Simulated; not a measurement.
# CoH: energy of spin spirals, part 2 of 2

Is the ferromagnetic state of CoH stable against spirals with wavevectors from Γ to K? The runs shown use PAW.

DFT PBE; a Materials Project cell. The steps go on from the part before.

**10. Exchange couplings and spin waves by the force theorem, PAW**

File input.yaml:

```yaml
crystal:
  lattice:
    - [0.0, 1.84296171, 1.84296171]
    - [1.84296171, 0.0, 1.84296171]
    - [1.84296171, 1.84296171, 0.0]
  atoms:
    - { symbol: Co, position: [0.0, 0.0, 0.0], spin: 1.2 }
    - { symbol: H, position: [0.5, 0.5, 0.5] }
magnetization:
  spin_polarized: true
kpoints:
  mp_grid: { grid: [16, 16, 16] }
  band_path:
    path:
      - [0.0, 0.0, 0.0]
      - [0.5, 0.0, 0.5]
      - [0.625, 0.25, 0.625]
      - [0.375, 0.375, 0.75]
      - [0.0, 0.0, 0.0]
      - [0.5, 0.5, 0.5]
      - [0.5, 0.25, 0.75]
      - [0.5, 0.0, 0.5]
    npoints: 8
scf:
  occupations: { method: fermi_dirac, width: 0.05 }
  lower_state_search: "off"
hamiltonian:
  xc: pbe
  pseudopotentials: { kind: paw }
output:
  eigenvalues: false
  eigenstates:
    nscf_kmesh: { grid: [16, 16, 16] }
    top_band: c17
    exchange_couplings: { magnetic: [{ species: Co }] }
```

Started as:

```bash
$ dft run input.yaml --threads 2 --pin off --max-ram 5120MiB --backend cpu --events-out ev --progress --plain --runs-dir out
```

Log, cut to the lines that bear on the results:

```text
settings of this run that can trade accuracy for cost: output.eigenvalues: false. Do not mix this run's numbers with those of runs without the same settings; the input reference describes each key
[...]
Pseudopotentials: kind: paw
Pseudopotential: Co, paw, valence charge 17, recommended cutoff 420 eV (normal)
Pseudopotential: H, paw, valence charge 1, recommended cutoff 420 eV (normal)
Functional definition: PBE
[...]
Crystal: 2 atoms, lattice volume = 12.519 Å³
Basis set: ecut = 420 eV, 259 PW (Γ)
Bands: 14, of which v1, the nominal top of the filled ones, is band 9 counted from 1 (8 counted from 0)
Symmetry: 48 space group operations
Space group: Fm-3m (ITA 225), of the structure as read, at distance tolerance 2.3e-5 Å
Magnetic group: BNS 225.116 (UNI 1618), of the structure as read, at distance tolerance 2.3e-5 Å
k-points: 145 of 4096
[...]
Exchange couplings: 3 of 6 parts done
Exchange couplings: 4 of 6 parts done
Exchange couplings: 5 of 6 parts done
SCF converged after 13 iterations
Magnetization: 1.1765 μB (9.5883 up, 8.4117 down)
Absolute magnetization: 1.3107 μB (∫|ρ↑−ρ↓|, with the PAW one-centre terms)
Spin contamination: 0.0153 ħ² per cell (⟨S²⟩ above its minimum at these occupations)
Per-site moments (μB) at R_I (Å): [(1.1700854160673655, 0.760221705375), (-0.021486134342187064, 0.760221705375)]
Free energy (F): -5141.960335 eV
[...]
E sigma→0 (E₀):  -5141.955523 eV
Entropy (-TS):   -0.009624 eV (-4.812 meV/atom)
Fermi energy:    17.808819 eV
[...]
--- Band table (eV; the first three rows and the last of 290) ---
  k-point 0 ↑: bands = ["-78.0408", "-41.2213", "-41.2213", "-41.2213", "5.2099", "15.1026", "15.1026", "15.1026", "16.2021", "16.2021", "32.4677", "38.2760", "38.7534", "38.7534"]
[...]
settings of this run that can trade accuracy for cost: output.eigenvalues: false. Do not mix this run's numbers with those of runs without the same settings; the input reference describes each key
```

It took 2.2 min on 2 threads of Arm Neoverse V1, shared host; peak memory 0.79 GiB.

exchange_couplings.tsv, first 14 rows:

```tsv
# site	partner	cell_1	cell_2	cell_3	displacement_x_ang	displacement_y_ang	displacement_z_ang	distance_ang	coupling_mev
# nscf_kmesh_grid = 16 16 16
# n_bands = 26
# mesh_fermi_ev = 1.780881892831846e1
# occupation_method = fermi_dirac
# smearing_width_ev = 5e-2
# xc_rung = gga
# moments = constrained
# kernel_scale = 1.0000706135077517e0
# constrained_moments_mub = 1.1682604866301065e0
# turning_moments_mub = 1.176360439241068e0
# field_residual = 3.4203625759883375e-3
# moved_by_upper_bands = 2.8420879953896263e-3
# mean_field_moved_by_upper_bands = 1.7282630025203397e-3
# mean_field_temperature_k = 1.0922874137641911e3
# mean_field_q_frac = 0e0 0e0 0e0
0	0	-1	0	0	0e0	-1.8429617100000009e0	-1.8429617100000009e0	2.6063414452163123e0	1.2769208524145393e1
0	0	-1	0	1	1.84296171e0	0e0	-1.8429617100000009e0	2.6063414452163114e0	1.2769208524145384e1
0	0	-1	1	0	1.84296171e0	-1.8429617100000009e0	0e0	2.6063414452163114e0	1.2769208524145382e1
0	0	0	-1	0	-1.8429617100000009e0	0e0	-1.8429617100000009e0	2.6063414452163123e0	1.2769208524145396e1
0	0	0	-1	1	0e0	1.84296171e0	-1.8429617100000009e0	2.6063414452163114e0	1.2769208524145384e1
0	0	0	0	-1	-1.8429617100000009e0	-1.8429617100000009e0	0e0	2.6063414452163123e0	1.27692085241454e1
0	0	0	0	1	1.84296171e0	1.84296171e0	0e0	2.606341445216311e0	1.2769208524145395e1
0	0	0	1	-1	0e0	-1.8429617100000009e0	1.84296171e0	2.6063414452163114e0	1.2769208524145391e1
0	0	0	1	0	1.84296171e0	0e0	1.84296171e0	2.606341445216311e0	1.2769208524145398e1
0	0	1	-1	0	-1.8429617100000009e0	1.84296171e0	0e0	2.6063414452163114e0	1.276920852414539e1
0	0	1	0	-1	-1.8429617100000009e0	0e0	1.84296171e0	2.6063414452163114e0	1.2769208524145391e1
0	0	1	0	0	0e0	1.84296171e0	1.84296171e0	2.606341445216311e0	1.27692085241454e1
0	0	-1	-1	1	0e0	0e0	-3.6859234200000017e0	3.6859234200000017e0	-3.0292820707922163e0
0	0	-1	1	-1	0e0	-3.6859234200000017e0	0e0	3.6859234200000017e0	-3.029282070792216e0
```

magnons.tsv, first 8 rows:

```tsv
# q_1	q_2	q_3	n_points	least_cost_mev	mode	energy_mev	sense
# nscf_kmesh_grid = 16 16 16
# whole_turn_by_bands_mev = 1.8536626603043413e0
# magnetic_atoms = 0
# least_rotation_mev = 5.815621328531778e0
# least_rotation_q_frac = 0e0 0e0 6.25e-2
# least_rotation_pattern = 1e0 0e0
0e0	0e0	0e0	1	0e0	1	0e0	1
0e0	0e0	6.25e-2	8	5.815621328531778e0	1	1.9774963980542363e1	1
0e0	0e0	1.25e-1	8	2.0871856838959605e1	1	7.097095802516152e1	1
0e0	0e0	1.875e-1	8	4.249243970244415e1	1	1.4448782289842478e2	1
0e0	0e0	2.5e-1	8	6.26436487797374e1	1	2.1300834910821078e2	1
0e0	0e0	3.125e-1	8	8.681925422982154e1	1	2.9521310419392614e2	1
0e0	0e0	3.75e-1	8	1.0778646265831476e2	1	3.665082879796722e2	1
0e0	0e0	4.375e-1	8	1.2248863645127557e2	1	4.165003594656734e2	1
```

In short: total moment 1.18 μB; site moments Co1 1.17, H2 -0.02 μB; no gap.

**11. Side by side**

Free energies are per magnetic atom (1 in the cell), from each method's spiral at q = 0. Moments are those in the frame that turns with the spiral.

| run | method | energy from the method's reference (meV/magnetic atom) | total moment (μB) | largest site moment (μB) | cycles | time |
| --- | --- | --- | --- | --- | --- | --- |
| 0 of Γ–K, q = (0.000, 0.000, 0.000) | PAW | 0.0 | 1.18 | 1.17 | 13 | 11 s |
| 0.167 of Γ–K, q = (0.062, 0.062, 0.125) | PAW | 15.3 | 1.16 | 1.15 | 14 | 46 s |
| 0.333 of Γ–K, q = (0.125, 0.125, 0.250) | PAW | 49.6 | 1.08 | 1.08 | 14 | 50 s |
| 0.5 of Γ–K, q = (0.188, 0.188, 0.375) | PAW | 88.8 | 0.96 | 0.97 | 16 | 61 s |
| 0.667 of Γ–K, q = (0.250, 0.250, 0.500) | PAW | 124.5 | 0.73 | 0.75 | 18 | 69 s |
| 0.833 of Γ–K, q = (0.312, 0.312, 0.625) | PAW | 139.5 | 0.33 | 0.34 | 24 | 97 s |
| 1 of Γ–K, q = (0.375, 0.375, 0.750) | PAW | 139.3 | 0.29 | 0.30 | 24 | 95 s |

**12. Outcome**

The summary covers parts 1 to 2.

| quantity | value |
| --- | --- |
| lowest of the spirals run (PAW) | 0 of Γ–K, +0.0 meV |
| energy at 1 of Γ–K (PAW) | +139.3 meV |

In words: By PAW the energy rises from q = 0 on, to +139.3 meV a magnetic atom at 1 of the way: along this line the ferromagnet is stable. The moment changes from 1.17 to 0.30 μB on the way, so a model of rigid moments is poor here. The magnetic state is the one reached from the start moments in this cell; it needn't be the ground state. The k mesh (16×16×16) wasn't tested for convergence.
